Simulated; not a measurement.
The calculation used an electronic-structure code, DFT PBE, scalar-relativistic, plane waves, PAW. All cells share a 420 eV cutoff and Γ-centred k meshes spaced about 0.3 Å⁻¹ or finer (0.25 for metals, 2π included). No spin polarisation.

This relaxed LaB6 cell comes from a structure search over trial cells.

```
La B
1.0
     4.15487    0.00000    0.00000
     0.00000    4.15487    0.00000
     0.00000    0.00000    4.15487
La B
1 6
Direct
  0.50000 0.50000 0.50000
  0.69983 0.00000 0.00000
  0.30017 0.00000 0.00000
  0.00000 0.00000 0.69983
  0.00000 0.00000 0.30017
  0.00000 0.30017 0.00000
  0.00000 0.69983 0.00000
```

Problem. Is it a true minimum?

Solution. As far as tested, yes. The phonons on a 2×2×2 q mesh of the computed 7-atom cell show no imaginary mode. (Phonon run: 8×8×8 k mesh, Gaussian smearing of 0.10 eV.) After random moves of the atoms it relaxes back. The optical modes at Γ run from 182 to 1252 cm⁻¹. La is surrounded by 24 B at 3.05 Å; B has 1 B at 1.66 Å, 4 B at 1.76 Å, 1 B at 2.49 Å and 4 La at 3.05 Å. It has the structure into which a cell as deposited in COD relaxes. The phonon run warned that its eigensolver hadn't fully converged.

Phonons of metals hang on the k mesh and the smearing.

Wall time of the runs, where recorded: PBE cell relaxation (2 runs, 7 atoms), 6.8 to 8 s each on one thread; PBE phonon run, 79 s on 3 threads. They ran on Intel Xeon 6975P-C (Granite Rapids). Each time covers all that its run computed. The hosts were shared, and the program was a development build.
